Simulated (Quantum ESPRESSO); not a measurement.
# CuCl2 (P4/mmm) in Quantum ESPRESSO: notebook, part 2 of 2

Quantum ESPRESSO 7.5.

### 4 Single point, r2SCAN, 28.24 Å³/atom

pw.in

```
&CONTROL
  calculation = 'scf'
  prefix = 'pwscf'
  outdir = './tmp'
  pseudo_dir = './pseudo'
  tstress = .true.
  disk_io = 'nowf'
/
&SYSTEM
  ibrav = 0
  nat = 3
  ntyp = 2
  ecutwfc = 88
  nbnd = 24
  input_dft = 'r2scan'
  occupations = 'smearing'
  smearing = 'fd'
  degauss = 0.00367493
  nosym = .true.
  nr1 = 60
  nr2 = 60
  nr3 = 60
/
&ELECTRONS
  conv_thr = 1d-08
  electron_maxstep = 120
  mixing_beta = 0.5
/
ATOMIC_SPECIES
Cu    63.5460 Cu_ONCV_PBE-1.2.upf
Cl    35.4500 Cl_ONCV_PBE-1.2.upf
CELL_PARAMETERS angstrom
   4.4595506726    0.0000000000    0.0000000000
   0.0000000000    4.4595506726    0.0000000000
   0.0000000000    0.0000000000    4.2593573872
ATOMIC_POSITIONS crystal
Cu     0.0000000000    0.0000000000    0.0000000000
Cl     0.0000000000    0.5000000000    0.0000000000
Cl     0.5000000000    0.0000000000    0.0000000000
K_POINTS automatic
3 3 3 0 0 0
```

Command:

```bash
$ OMP_NUM_THREADS=1 mpirun -n 2 pw.x -nk 2 -in pw.in > pw.out
```

Results (log left out):

* Free energy: -5792.8041 eV
* Pressure: 0.7 GPa
* Band gap on the k mesh: none (metal or under the smearing width)

Caveat: the k mesh is coarse (spacing up to 0.49 Å⁻¹), so the values aren't converged; the potentials were made for another functional, which shifts forces and pressure; this potential file gives levels or pressures that part from those of other sets; an odd number of electrons without spin polarisation forces a metal; a magnetic or distorted state may lie lower; the run has no spin polarisation; semilocal functionals often make such compounds metallic where correlation or magnetic order opens a gap, which also shifts bond lengths.

### 5 Single point, r2SCAN, 28.82 Å³/atom

pw.in, as its differences from that of step 4:

```diff
@@ -32,5 +32,5 @@
 CELL_PARAMETERS angstrom
-   4.4595506726    0.0000000000    0.0000000000
-   0.0000000000    4.4595506726    0.0000000000
-   0.0000000000    0.0000000000    4.2593573872
+   4.4903071663    0.0000000000    0.0000000000
+   0.0000000000    4.4903071663    0.0000000000
+   0.0000000000    0.0000000000    4.2887331940
 ATOMIC_POSITIONS crystal
```

Command:

```bash
$ OMP_NUM_THREADS=1 mpirun -n 2 pw.x -nk 2 -in pw.in > pw.out
```

Results (log left out):

| Quantity | Value |
| --- | --- |
| Free energy | -5792.8078 eV |
| Pressure | -0.1 GPa |
| Band gap on the k mesh | none (metal or under the smearing width) |

Caveat: the k mesh is coarse (spacing up to 0.49 Å⁻¹), so the values aren't converged; the potentials were made for another functional, which shifts forces and pressure; this potential file gives levels or pressures that part from those of other sets; an odd number of electrons without spin polarisation forces a metal; a magnetic or distorted state may lie lower; the run has no spin polarisation; semilocal functionals often make such compounds metallic where correlation or magnetic order opens a gap, which also shifts bond lengths.

### 6 Single point, r2SCAN, 29.41 Å³/atom

pw.in, as its differences from that of step 5:

```diff
@@ -32,5 +32,5 @@
 CELL_PARAMETERS angstrom
-   4.4903071663    0.0000000000    0.0000000000
-   0.0000000000    4.4903071663    0.0000000000
-   0.0000000000    0.0000000000    4.2887331940
+   4.5206480000    0.0000000000    0.0000000000
+   0.0000000000    4.5206480000    0.0000000000
+   0.0000000000    0.0000000000    4.3177120000
 ATOMIC_POSITIONS crystal
```

Potentials or basis: SG15 PBE 1.2.

Command:

```bash
$ OMP_NUM_THREADS=1 mpirun -n 2 pw.x -nk 2 -in pw.in > pw.out
```

The run converged. Its results:

- Free energy: -5792.8027 eV
- Pressure: -0.8 GPa
- Band gap on the k mesh: none (metal or under the smearing width)

Caveat: the k mesh is coarse (spacing up to 0.49 Å⁻¹), so the values aren't converged; the potentials were made for another functional, which shifts forces and pressure; this potential file gives levels or pressures that part from those of other sets; an odd number of electrons without spin polarisation forces a metal; a magnetic or distorted state may lie lower; the run has no spin polarisation; semilocal functionals often make such compounds metallic where correlation or magnetic order opens a gap, which also shifts bond lengths.

### 7 Single point, r2SCAN, 30.00 Å³/atom

pw.in, as its differences from that of step 6:

```diff
@@ -32,5 +32,5 @@
 CELL_PARAMETERS angstrom
-   4.5206480000    0.0000000000    0.0000000000
-   0.0000000000    4.5206480000    0.0000000000
-   0.0000000000    0.0000000000    4.3177120000
+   4.5505869387    0.0000000000    0.0000000000
+   0.0000000000    4.5505869387    0.0000000000
+   0.0000000000    0.0000000000    4.3463069525
 ATOMIC_POSITIONS crystal
```

Command:

```bash
$ OMP_NUM_THREADS=1 mpirun -n 2 pw.x -nk 2 -in pw.in > pw.out
```

The run converged. Its results:

```
Free energy            : -5792.7899 eV
Pressure               : -1.5 GPa
Band gap on the k mesh : none (metal or under the smearing width)
```

Caveat: the k mesh is coarse (spacing up to 0.48 Å⁻¹), so the values aren't converged; the potentials were made for another functional, which shifts forces and pressure; this potential file gives levels or pressures that part from those of other sets; an odd number of electrons without spin polarisation forces a metal; a magnetic or distorted state may lie lower; the run has no spin polarisation; semilocal functionals often make such compounds metallic where correlation or magnetic order opens a gap, which also shifts bond lengths.

### 8 Single point, r2SCAN, 30.59 Å³/atom

pw.in, as its differences from that of step 7:

```diff
@@ -32,5 +32,5 @@
 CELL_PARAMETERS angstrom
-   4.5505869387    0.0000000000    0.0000000000
-   0.0000000000    4.5505869387    0.0000000000
-   0.0000000000    0.0000000000    4.3463069525
+   4.5801370326    0.0000000000    0.0000000000
+   0.0000000000    4.5801370326    0.0000000000
+   0.0000000000    0.0000000000    4.3745305158
 ATOMIC_POSITIONS crystal
```

Command:

```bash
$ OMP_NUM_THREADS=1 mpirun -n 2 pw.x -nk 2 -in pw.in > pw.out
```

The run converged. Its results:

| Property | Result |
| --- | --- |
| Free energy | -5792.7702 eV |
| Pressure | -2.1 GPa |
| Band gap on the k mesh | none (metal or under the smearing width) |

Caveat: the k mesh is coarse (spacing up to 0.48 Å⁻¹), so the values aren't converged; the potentials were made for another functional, which shifts forces and pressure; this potential file gives levels or pressures that part from those of other sets; an odd number of electrons without spin polarisation forces a metal; a magnetic or distorted state may lie lower; the run has no spin polarisation; semilocal functionals often make such compounds metallic where correlation or magnetic order opens a gap, which also shifts bond lengths.

### 9 Single point, r2SCAN, 31.18 Å³/atom

pw.in, as its differences from that of step 8:

```diff
@@ -32,5 +32,5 @@
 CELL_PARAMETERS angstrom
-   4.5801370326    0.0000000000    0.0000000000
-   0.0000000000    4.5801370326    0.0000000000
-   0.0000000000    0.0000000000    4.3745305158
+   4.6093106665    0.0000000000    0.0000000000
+   0.0000000000    4.6093106665    0.0000000000
+   0.0000000000    0.0000000000    4.4023945187
 ATOMIC_POSITIONS crystal
```

Potentials or basis: SG15 PBE 1.2.

Command:

```bash
$ OMP_NUM_THREADS=1 mpirun -n 2 pw.x -nk 2 -in pw.in > pw.out
```

It converged, with:

```
Free energy            : -5792.7445 eV
Pressure               : -2.6 GPa
Band gap on the k mesh : none (metal or under the smearing width)
```

Caveat: the k mesh is coarse (spacing up to 0.48 Å⁻¹), so the values aren't converged; the potentials were made for another functional, which shifts forces and pressure; this potential file gives levels or pressures that part from those of other sets; an odd number of electrons without spin polarisation forces a metal; a magnetic or distorted state may lie lower; the run has no spin polarisation; semilocal functionals often make such compounds metallic where correlation or magnetic order opens a gap, which also shifts bond lengths.

### 10 Equation of state, r2SCAN

No new run: the results of the series are fitted here.

What came out:

```yaml
Equilibrium_volume: 28.76 Å³/atom
Bulk_modulus_at_fixed_shape_and_positions: 39 GPa
Pressure_derivative_of_the_bulk_modulus: 4.9
```

Energy against volume, from the lowest point:
| volume (Å³/atom) | energy (meV/atom) |
| --- | --- |
| 27.648 | 5.71 |
| 28.236 | 1.21 |
| 28.824 | 0.00 |
| 29.413 | 1.69 |
| 30.001 | 5.96 |
| 30.589 | 12.52 |
| 31.177 | 21.10 |

Caveat: the k mesh is coarse (spacing up to 0.49 Å⁻¹), so the values aren't converged; the potentials were made for another functional, which shifts forces and pressure; this potential file gives levels or pressures that part from those of other sets; the cell was scaled at fixed shape and fractional positions, which overstates the stiffness of a crystal with free parameters, most of all of layers and chains; the run has no spin polarisation.

### 11 The reference run

An earlier run on the cell as given: functional PBE; potentials or basis SSSP 1.3 efficiency PBE; cutoff 748 eV; density cutoff 5987 eV; k mesh 6 × 6 × 6; occupations fermi-dirac, width 0.05 eV; no spin polarisation.

- Pressure: 0.2 GPa
- Band gap on the k mesh: none (metal or under the smearing width)

### 12 Overview

| task | level | potentials or basis | k mesh | cutoff (eV) | symmetry | SCF threshold | mesh quality | gap on the mesh (eV) | pressure (GPa) |
| --- | --- | --- | --- | --- | --- | --- | --- | --- | --- |
| band structure | r2SCAN | SG15 PBE 1.2 | 4 × 4 × 4 | 1197 | off | 1e-08 Ry | coarse | none | -0.6 |
| equation of state | r2SCAN | SG15 PBE 1.2 | 3 × 3 × 3 | 1197 | off | 1e-08 Ry | coarse | - | - |
| single point | PBE | SSSP 1.3 efficiency PBE | 6 × 6 × 6 | 748 | - | 6e-10 Ry | not flagged | none | 0.2 |

Alike in all rows: no spin polarisation; cell as given; smearing fermi-dirac 0.05 eV.

Caveats: some runs use coarse meshes; the run has no spin polarisation; the potentials were made for another functional, which shifts forces and pressure (some runs); this potential file gives levels or pressures that part from those of other sets (some runs); an odd number of electrons without spin polarisation forces a metal (some runs); a magnetic or distorted state may lie lower (some runs); semilocal functionals often make such compounds metallic where correlation or magnetic order opens a gap, which also shifts bond lengths (some runs); the cell was scaled at fixed shape and fractional positions, which overstates the stiffness of a crystal with free parameters, most of all of layers and chains (some runs).

Total energies depend on the potentials used, so only differences within one code and one set of settings carry meaning.
